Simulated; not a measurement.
CSO:

```
S O C
1.0
     2.60072   -3.62786    0.00000
     2.60072    3.62786    0.00000
    -0.93099    0.00000    4.14162
S O C
1 1 1
Direct
  0.31168 0.31168 0.99850
  0.78374 0.78374 0.43643
  0.58039 0.58039 0.24835
```

The cell comes from a database or a generator and needn't be the stable form of this composition.

Base run:

* Program: an electronic-structure code
* Functional: r2SCAN
* Potentials or basis: built-in PAW
* Cutoff: 500 eV
* Density cutoff: 2000 eV
* k mesh: 6 × 6 × 6
* Occupations: fixed
* Spin: no spin polarisation

Its results: band gap on the k mesh 5.36 eV, indirect (least direct gap 5.46 eV); pressure -1.7 GPa; largest force 1.653 eV/Å.

Problem. After a change of settings the same cell gave: band gap on the k mesh 4.78 eV, indirect (least direct gap 4.88 eV); pressure -2.2 GPa; largest force 1.479 eV/Å. Which change was it?
A. functional from r2SCAN to PBEsol; cutoff from 500 eV to 420 eV; density cutoff from 2000 eV to 1680 eV; level from r2scan to pbesol
B. functional from r2SCAN to LDA; cutoff from 500 eV to 420 eV; density cutoff from 2000 eV to 1680 eV; level from r2scan to lda
C. k mesh from 6 × 6 × 6 to 7 × 7 × 7; occupations from fixed to fermi-dirac, width 0.05 eV; potential files from those of the base run to others of the same set

Solution. B.

Caveats: the PAW data sets come from PBE, with cores solved anew for the run's functional, which leaves a small shift of forces and pressure; forces of over 1 eV/Å show positions far from the minimum, so gaps and moduli don't describe the material at rest.

Not every run made on this cell is shown here.

Wall time of the runs with 3 atoms in the input: LDA band structure, 2.5 s; PBEsol band structure, 2.8 s; r2SCAN band structure (2 runs), 6.5 to 11 s each. They ran on 2 threads of AMD EPYC 7R13 (Zen 3) or Intel Xeon 6975P-C (Granite Rapids). The times give a sense of scale, and aren't a controlled comparison. The hosts were shared, so the times are rough. The program was a development build.
